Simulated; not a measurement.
The following input was run with an electronic-structure code.

```yaml
crystal:
  lattice:
    - [1.6342874651, 0.9435563079, 8.3566713346]
    - [-1.6342874651, 0.9435563079, 8.3566713346]
    - [0.0, -1.8871126159, 8.3566713346]
  atoms:
    - { symbol: Mg, position: [0.783153, 0.783153, 0.783153] }
    - { symbol: Sc, position: [0.99540167, 0.99540167, 0.99540167] }
    - { symbol: Al, position: [0.21328433, 0.21328433, 0.21328433] }
    - { symbol: O, position: [0.87899233, 0.87899233, 0.87899233] }
    - { symbol: O, position: [0.138222, 0.138222, 0.138222] }
    - { symbol: O, position: [0.70311933, 0.70311933, 0.70311933] }
    - { symbol: O, position: [0.287524, 0.287524, 0.287524] }
basis:
  ecutwfc: 420
kpoints:
  mp_grid: { grid: [12, 12, 12] }
hamiltonian:
  xc: pbe
scf:
  occupations: { method: gaussian, width: 0.02 }
output:
  forces: true
  stress: true
  eigenvalues: true
relax:
  adjacent_minimum: "off"
  f_tol: 0.005
  max_steps: 80
  cell: { stress_tol: 0.05 }
```

Launched with
```bash
dft run input.yaml --threads 2 --pin off --max-ram 5120MiB --backend cpu --events-out ev --progress --plain --runs-dir out
```

Computed with an electronic-structure code, DFT PBE, scalar-relativistic, plane waves, PAW.

Abridged output:

```
Pseudopotentials: kind: paw
Pseudopotential: Mg, paw, valence charge 10, recommended cutoff 420 eV (normal)
Pseudopotential: Sc, paw, valence charge 11, recommended cutoff 420 eV (normal)
Pseudopotential: Al, paw, valence charge 3, recommended cutoff 420 eV (normal)
Pseudopotential: O, paw, valence charge 6, recommended cutoff 420 eV (normal)
Functional definition: PBE
Crystal: 7 atoms, lattice volume = 77.318 Å³
Basis set: ecut = 420 eV, 1527 PW (Γ), FFT grids on a1−a3, a2−a3, a3, exchange–correlation on 48×48×120 points (8 copies of the dense FFT grid, shifted against one another)
Bands: 31, of which v1, the nominal top of the filled ones, is band 24 counted from 1 (23 counted from 0)
Symmetry: 6 space group operations
Space group: R3m (ITA 160), of the structure as read, at distance tolerance 4.3e-5 Å
k-points: 189 of 1728 (time reversal used)
Initial density: superposition of atomic densities (neutral atoms: chi_scale 0, normalization atom), corrected by the library's trained network
Initial wavefunctions: pseudopotential atomic-orbital guess
Functional: x = pbe(κ = 0.804, μ = 0.21951497), c = pbe(β = 0.06672455)
SCF iter   1: F=—  HF=-6878.532141 eV  |F-HF|=—  |Δ(HF+E_count)|=         —  Δρ=2.06e-3  dr2=4.43e-3  ethr=1.77e-3  ⟨swp⟩=6.2  Hψ=26219  notcnv=0
SCF iter   2: F=—  HF=-6878.531390 eV  |F-HF|=—  |Δ(HF+E_count)|=   7.52e-4  Δρ=9.72e-4  dr2=8.24e-4  ethr=9.22e-6  ⟨swp⟩=2.6  Hψ=11973  notcnv=0  defer=354
SCF iter   3: F=—  HF=-6878.531498 eV  |F-HF|=—  |Δ(HF+E_count)|=   1.08e-4  Δρ=4.31e-4  dr2=2.50e-4  ethr=1.72e-6  ⟨swp⟩=2.0  Hψ=7412  notcnv=0  defer=354
SCF iter   4: F=—  HF=-6878.531528 eV  |F-HF|=—  |Δ(HF+E_count)|=   2.97e-5  Δρ=1.35e-4  dr2=1.63e-5  ethr=5.21e-7  ⟨swp⟩=2.0  Hψ=7832  notcnv=0  defer=354
SCF iter   5: F=—  HF=-6878.531526 eV  |F-HF|=—  |Δ(HF+E_count)|=   1.34e-6  Δρ=6.82e-5  dr2=3.95e-6  ethr=3.39e-8  ⟨swp⟩=2.0  Hψ=9501  notcnv=0  defer=354
SCF iter   6: F=—  HF=-6878.531526 eV  |F-HF|=—  |Δ(HF+E_count)|=   1.59e-7  Δρ=2.64e-5  dr2=5.14e-7  ethr=8.22e-9  ⟨swp⟩=2.0  Hψ=7803  notcnv=0  defer=354
SCF iter   7: F=-6878.531527 eV  HF=-6878.531527 eV  |F-HF|=1.85e-9  |Δ(HF+E_count)|=   1.42e-7  Δρ=8.65e-6  dr2=5.61e-8  ethr=2.08e-10  ⟨swp⟩=8.2  Hψ=25306  notcnv=0
SCF 1 converged in 7 iterations: F = -6878.531527 eV  dr2 = 5.61e-8
relax step   1: F+E_penalty+E_count = -6878.53152651 eV  Δ(F+E_penalty+E_count) = +0.000e0 eV  max|allowed force component| = 1.101e-1 eV/Å  Δτ_max = 0.0000 Å  P = -0.103 GPa  Ω = 77.318 Å³  (7 SCF iters, dr2 threshold 1.00e-7 eV, accepted)
Crystal: 7 atoms, lattice volume = 77.245 Å³
Initial density: handed on by an earlier stage of this run
Initial wavefunctions: those handed on with the density
SCF iter   1: F=—  HF=-6878.532421 eV  |F-HF|=—  |Δ(HF+E_count)|=         —  Δρ=6.15e-4  dr2=3.36e-4  ethr=7.34e-7  ⟨swp⟩=3.1  Hψ=27289  notcnv=0
SCF iter   2: F=—  HF=-6878.532365 eV  |F-HF|=—  |Δ(HF+E_count)|=   5.58e-5  Δρ=2.82e-4  dr2=7.35e-5  ethr=7.00e-7  ⟨swp⟩=2.2  Hψ=7401  notcnv=0
SCF iter   3: F=—  HF=-6878.532354 eV  |F-HF|=—  |Δ(HF+E_count)|=   1.12e-5  Δρ=1.43e-4  dr2=2.06e-5  ethr=1.53e-7  ⟨swp⟩=2.1  Hψ=8116  notcnv=0
SCF iter   4: F=—  HF=-6878.532351 eV  |F-HF|=—  |Δ(HF+E_count)|=   3.75e-6  Δρ=2.93e-5  dr2=7.97e-7  ethr=4.30e-8  ⟨swp⟩=2.2  Hψ=8574  notcnv=0
SCF iter   5: F=-6878.532350 eV  HF=-6878.532350 eV  |F-HF|=4.44e-8  |Δ(HF+E_count)|=   9.66e-9  Δρ=1.52e-5  dr2=1.48e-7  ethr=1.46e-9  ⟨swp⟩=5.3  Hψ=24118  notcnv=0
SCF 2 converged in 5 iterations: F = -6878.532350 eV  dr2 = 1.48e-7
relax step   2: F+E_penalty+E_count = -6878.53235045 eV  Δ(F+E_penalty+E_count) = -8.239e-4 eV  max|allowed force component| = 4.718e-2 eV/Å  Δτ_max = 0.0050 Å  P = +0.055 GPa  Ω = 77.245 Å³  energy of the carried Pulay correction = +2.869e-4 eV  (5 SCF iters, dr2 threshold 7.00e-7 eV, accepted)
Crystal: 7 atoms, lattice volume = 77.242 Å³
SCF iter   1: F=—  HF=-6878.532564 eV  |F-HF|=—  |Δ(HF+E_count)|=         —  Δρ=2.84e-4  dr2=8.56e-5  ethr=1.72e-7  ⟨swp⟩=2.6  Hψ=26202  notcnv=0
SCF iter   2: F=—  HF=-6878.532545 eV  |F-HF|=—  |Δ(HF+E_count)|=   1.91e-5  Δρ=1.40e-4  dr2=1.75e-5  ethr=1.72e-7  ⟨swp⟩=2.5  Hψ=8579  notcnv=0
SCF iter   3: F=—  HF=-6878.532542 eV  |F-HF|=—  |Δ(HF+E_count)|=   3.76e-6  Δρ=7.07e-5  dr2=4.97e-6  ethr=3.65e-8  ⟨swp⟩=2.0  Hψ=9832  notcnv=0
SCF iter   4: F=-6878.532541 eV  HF=-6878.532541 eV  |F-HF|=1.22e-8  |Δ(HF+E_count)|=   1.02e-6  Δρ=1.17e-5  dr2=9.51e-8  ethr=2.90e-10  ⟨swp⟩=3.2  Hψ=25358  notcnv=0
SCF 3 converged in 4 iterations: F = -6878.532541 eV  dr2 = 9.51e-8
relax step   3: F+E_penalty+E_count = -6878.53254054 eV  Δ(F+E_penalty+E_count) = -1.901e-4 eV  max|allowed force component| = 2.451e-2 eV/Å  Δτ_max = 0.0021 Å  P = +0.035 GPa  Ω = 77.242 Å³  energy of the carried Pulay correction = +2.973e-4 eV  (4 SCF iters, dr2 threshold 1.39e-7 eV, accepted)
Crystal: 7 atoms, lattice volume = 77.258 Å³
SCF iter   1: F=—  HF=-6878.532628 eV  |F-HF|=—  |Δ(HF+E_count)|=         —  Δρ=3.88e-4  dr2=1.18e-4  ethr=2.29e-7  ⟨swp⟩=3.0  Hψ=28856  notcnv=0
SCF iter   2: F=—  HF=-6878.532608 eV  |F-HF|=—  |Δ(HF+E_count)|=   1.97e-5  Δρ=2.00e-4  dr2=2.94e-5  ethr=2.29e-7  ⟨swp⟩=2.6  Hψ=8916  notcnv=0
SCF iter   3: F=—  HF=-6878.532603 eV  |F-HF|=—  |Δ(HF+E_count)|=   4.98e-6  Δρ=1.02e-4  dr2=7.92e-6  ethr=6.13e-8  ⟨swp⟩=2.0  Hψ=10017  notcnv=0
SCF iter   4: F=—  HF=-6878.532602 eV  |F-HF|=—  |Δ(HF+E_count)|=   1.61e-6  Δρ=1.78e-5  dr2=2.32e-7  ethr=1.65e-8  ⟨swp⟩=2.1  Hψ=9837  notcnv=0
SCF iter   5: F=—  HF=-6878.532602 eV  |F-HF|=—  |Δ(HF+E_count)|=   4.70e-8  Δρ=1.21e-5  dr2=8.69e-8  ethr=1.24e-10  ⟨swp⟩=4.6  Hψ=21036  notcnv=0
SCF iter   6: F=-6878.532602 eV  HF=-6878.532602 eV  |F-HF|=5.38e-10  |Δ(HF+E_count)|=   1.68e-8  Δρ=2.37e-6  dr2=4.53e-9  ethr=1.24e-10  ⟨swp⟩=4.1  Hψ=19169  notcnv=0
SCF 4 converged in 6 iterations: F = -6878.532602 eV  dr2 = 4.53e-9
relax step   4: F+E_penalty+E_count = -6878.53260154 eV  Δ(F+E_penalty+E_count) = -6.100e-5 eV  max|allowed force component| = 1.346e-2 eV/Å  Δτ_max = 0.0031 Å  P = -0.017 GPa  Ω = 77.258 Å³  energy of the carried Pulay correction = +2.354e-4 eV  (6 SCF iters, dr2 threshold 5.96e-8 eV, accepted)
Crystal: 7 atoms, lattice volume = 77.250 Å³
SCF iter   1: F=—  HF=-6878.532614 eV  |F-HF|=—  |Δ(HF+E_count)|=         —  Δρ=2.70e-4  dr2=4.20e-5  ethr=8.54e-8  ⟨swp⟩=3.1  Hψ=27379  notcnv=0
SCF iter   2: F=—  HF=-6878.532620 eV  |F-HF|=—  |Δ(HF+E_count)|=   6.00e-6  Δρ=1.43e-4  dr2=1.26e-5  ethr=8.54e-8  ⟨swp⟩=2.1  Hψ=8073  notcnv=0
SCF iter   3: F=—  HF=-6878.532616 eV  |F-HF|=—  |Δ(HF+E_count)|=   3.30e-6  Δρ=5.45e-5  dr2=2.25e-6  ethr=2.62e-8  ⟨swp⟩=2.0  Hψ=9829  notcnv=0
SCF iter   4: F=—  HF=-6878.532617 eV  |F-HF|=—  |Δ(HF+E_count)|=   3.73e-7  Δρ=1.29e-5  dr2=1.42e-7  ethr=4.68e-9  ⟨swp⟩=2.0  Hψ=8635  notcnv=0
SCF iter   5: F=—  HF=-6878.532617 eV  |F-HF|=—  |Δ(HF+E_count)|=   2.76e-9  Δρ=7.94e-6  dr2=4.57e-8  ethr=2.95e-10  ⟨swp⟩=2.0  Hψ=8315  notcnv=0
SCF iter   6: F=-6878.532617 eV  HF=-6878.532617 eV  |F-HF|=4.38e-9  |Δ(HF+E_count)|=   6.97e-9  Δρ=2.78e-6  dr2=6.68e-9  ethr=2.36e-11  ⟨swp⟩=3.0  Hψ=20529  notcnv=0
SCF 5 converged in 6 iterations: F = -6878.532617 eV  dr2 = 6.68e-9
relax step   5: F+E_penalty+E_count = -6878.53261658 eV  Δ(F+E_penalty+E_count) = -1.503e-5 eV  max|allowed force component| = 2.472e-2 eV/Å  Δτ_max = 0.0026 Å  P = +0.026 GPa  Ω = 77.250 Å³  energy of the carried Pulay correction = +2.661e-4 eV  (6 SCF iters, dr2 threshold 1.13e-8 eV, rejected (line search))
Crystal: 7 atoms, lattice volume = 77.252 Å³
SCF iter   1: F=—  HF=-6878.532644 eV  |F-HF|=—  |Δ(HF+E_count)|=         —  Δρ=1.49e-4  dr2=1.23e-5  ethr=2.61e-8  ⟨swp⟩=2.0  Hψ=27879  notcnv=0
SCF iter   2: F=—  HF=-6878.532647 eV  |F-HF|=—  |Δ(HF+E_count)|=   2.72e-6  Δρ=7.61e-5  dr2=3.26e-6  ethr=2.57e-8  ⟨swp⟩=2.0  Hψ=9829  notcnv=0
SCF iter   3: F=—  HF=-6878.532645 eV  |F-HF|=—  |Δ(HF+E_count)|=   1.39e-6  Δρ=3.18e-5  dr2=7.77e-7  ethr=6.79e-9  ⟨swp⟩=2.0  Hψ=9709  notcnv=0
SCF iter   4: F=—  HF=-6878.532645 eV  |F-HF|=—  |Δ(HF+E_count)|=   1.55e-7  Δρ=5.59e-6  dr2=2.86e-8  ethr=1.62e-9  ⟨swp⟩=2.1  Hψ=8364  notcnv=0
SCF iter   5: F=—  HF=-6878.532645 eV  |F-HF|=—  |Δ(HF+E_count)|=   1.40e-9  Δρ=3.29e-6  dr2=6.44e-9  ethr=5.96e-11  ⟨swp⟩=2.0  Hψ=8135  notcnv=0
SCF iter   6: F=—  HF=-6878.532645 eV  |F-HF|=—  |Δ(HF+E_count)|=  4.72e-10  Δρ=1.35e-6  dr2=1.14e-9  ethr=1.34e-11  ⟨swp⟩=2.0  Hψ=8801  notcnv=0
SCF iter   7: F=—  HF=-6878.532645 eV  |F-HF|=—  |Δ(HF+E_count)|=  6.37e-11  Δρ=4.12e-7  dr2=9.51e-11  ethr=2.36e-12  ⟨swp⟩=2.0  Hψ=9354  notcnv=0
SCF iter   8: F=-6878.532645 eV  HF=-6878.532645 eV  |F-HF|=2.09e-11  |Δ(HF+E_count)|=  7.91e-11  Δρ=2.20e-7  dr2=2.88e-11  ethr=1.00e-12  ⟨swp⟩=4.0  Hψ=18768  notcnv=0
SCF 6 converged in 8 iterations: F = -6878.532645 eV  dr2 = 2.88e-11
relax step   6: F+E_penalty+E_count = -6878.53264524 eV  Δ(F+E_penalty+E_count) = -4.370e-5 eV  max|allowed force component| = 4.009e-3 eV/Å  Δτ_max = 0.0013 Å  P = +0.004 GPa  Ω = 77.252 Å³  energy of the carried Pulay correction = +2.574e-4 eV  (8 SCF iters, accepted)
Initial wavefunctions: pseudopotential atomic-orbital guess (no wavefunctions were taken with the density)
SCF iter   1: F=—  HF=-6878.532351 eV  |F-HF|=—  |Δ(HF+E_count)|=         —  Δρ=1.34e-5  dr2=4.59e-8  ethr=1.75e-8  ⟨swp⟩=3.2  Hψ=42715  notcnv=0
SCF iter   2: F=—  HF=-6878.532354 eV  |F-HF|=—  |Δ(HF+E_count)|=   2.29e-6  Δρ=7.86e-6  dr2=2.24e-8  ethr=9.57e-11  ⟨swp⟩=3.0  Hψ=13356  notcnv=0
SCF iter   3: F=—  HF=-6878.532354 eV  |F-HF|=—  |Δ(HF+E_count)|=  7.18e-10  Δρ=4.52e-6  dr2=4.53e-9  ethr=4.67e-11  ⟨swp⟩=2.0  Hψ=7436  notcnv=0
SCF iter   4: F=—  HF=-6878.532354 eV  |F-HF|=—  |Δ(HF+E_count)|=   4.64e-9  Δρ=1.29e-6  dr2=4.96e-10  ethr=9.43e-12  ⟨swp⟩=2.2  Hψ=8427  notcnv=0
SCF iter   5: F=-6878.532354 eV  HF=-6878.532354 eV  |F-HF|=2.36e-11  |Δ(HF+E_count)|=  3.44e-10  Δρ=3.11e-7  dr2=4.73e-11  ethr=1.00e-12  ⟨swp⟩=3.0  Hψ=22848  notcnv=0
SCF 7 converged in 5 iterations: F = -6878.532354 eV  dr2 = 4.73e-11
SCF converged after 5 iterations
Free energy (F): -6878.532354 eV
Harris-Foulkes:  -6878.532354 eV  (|F-HF|=2.36e-11)
Internal energy: -6878.532354 eV  (E = F + TS)
E sigma→0 (E₀):  -6878.532354 eV
Fermi energy:    9.048944 eV
--- Per-component energies (eV) ---
  E_band       = -477.548369
  E_kinetic    = 1074.494695
  E_local      = -3828.143627  (includes V_loc(G=0)·N_el)
  E_nonlocal   = 373.833728
  E_hartree    = 1385.247679
  E_xc         = -474.784219
  E_vxc        = -580.898112  (∫ρ·V_xc dr)
  E_paw        = -2346.147473  (= ΣΔE_a)
  E_vpaw       = -287.340575  (= ΣTr[D̂ρ^β])
  E_aug_tail   = 0.010063  (compensation charges beyond the density's cutoff)
  E_ewald      = -3063.043200
  E_smearing   =  0.000000  (= −TS)
--- Forces (eV/Å), atoms counted from 1 ---
  atom   1  Mg     0.00000000     0.00000000    -0.00276146
  atom   2  Sc     0.00000000     0.00000000    -0.00306043
  atom   3  Al     0.00000000     0.00000000     0.00101927
  atom   4  O      0.00000000     0.00000000    -0.00178336
  atom   5  O      0.00000000     0.00000000     0.00400883
  atom   6  O      0.00000000     0.00000000     0.00093585
  atom   7  O      0.00000000     0.00000000     0.00165148
--- Stress (GPa, compression-positive) ---
       -0.010008       0.000000       0.000000
        0.000000      -0.010008       0.000000
        0.000000       0.000000       0.012597
  P = ⅓ Tr σ = -0.0025 GPa (-0.025 kbar)
--- Band table (eV; the first three rows and the last of 189) ---
  k-point 0: bands = ["-65.0590", "-40.3768", "-31.8225", "-31.8098", "-31.8098", "-19.1422", "-18.7997", "-18.7997", "-11.1360", "-9.5916", "-9.2547", "-8.4560", "2.5871", "3.9489", "4.0380", "4.0380", "4.7066", "4.7066", "4.7159", "6.0355", "6.0355", "6.6776", "6.6776", "6.8968", "11.1685", "11.7980", "11.7980", "12.3932", "13.9202", "14.6067", "14.6067"]
  k-point 1: bands = ["-65.0589", "-40.3735", "-31.8223", "-31.8118", "-31.8103", "-19.1333", "-18.8359", "-18.8057", "-11.0872", "-9.5458", "-9.2326", "-8.4851", "2.6560", "3.4747", "3.9900", "4.1582", "4.4588", "4.7492", "5.1751", "5.9388", "6.0229", "6.4285", "6.6203", "6.9016", "11.4723", "11.7870", "11.8911", "12.4015", "13.7321", "14.5960", "14.7543"]
  k-point 2: bands = ["-65.0586", "-40.3644", "-31.8221", "-31.8170", "-31.8115", "-19.1094", "-18.9326", "-18.8220", "-10.9493", "-9.4289", "-9.1723", "-8.5597", "2.7245", "2.9699", "3.8645", "3.9317", "4.4615", "4.8633", "5.3604", "5.8873", "5.9808", "6.0452", "6.4827", "6.8073", "11.7015", "12.1286", "12.2013", "12.4384", "13.5204", "14.5767", "14.9319"]
  k-point 188: bands = ["-65.0590", "-40.3768", "-31.8225", "-31.8098", "-31.8098", "-19.1422", "-18.7997", "-18.7997", "-11.1209", "-9.7424", "-9.0375", "-8.5382", "2.8395", "3.2906", "4.0429", "4.0429", "4.6947", "4.6947", "5.5962", "6.0544", "6.0544", "6.3016", "6.6657", "6.6657", "11.6852", "11.8004", "11.8004", "12.4061", "13.0769", "14.6026", "14.6026"]
--- Relaxed structure (6 steps of the walk, 5 accepted, 1 SCFs on fresh bases) ---
  F+E_penalty+E_count = -6878.53235377 eV   max|allowed force component| = 4.007e-3 eV/Å   (the final SCF, on the basis selected at the relaxed cell)
  cell:  # Å, volume = 77.2521 Å³
    - [1.63357450, 0.94314467, 8.35683514]
    - [-1.63357450, 0.94314467, 8.35683514]
    - [0.0, -1.88628935, 8.35683514]
  atoms:
    - { symbol: Mg, position: [0.78277981, 0.78277981, 0.78277981] }
    - { symbol: Sc, position: [0.99541983, 0.99541983, 0.99541983] }
    - { symbol: Al, position: [0.21328940, 0.21328940, 0.21328940] }
    - { symbol: O, position: [0.87924229, 0.87924229, 0.87924229] }
    - { symbol: O, position: [0.13811161, 0.13811161, 0.13811161] }
    - { symbol: O, position: [0.70306074, 0.70306074, 0.70306074] }
    - { symbol: O, position: [0.28779295, 0.28779295, 0.28779295] }
```

The relaxation met its thresholds.

It took 2.6 min on 2 threads of Arm Neoverse V1, on a shared host, peak memory 0.63 GiB.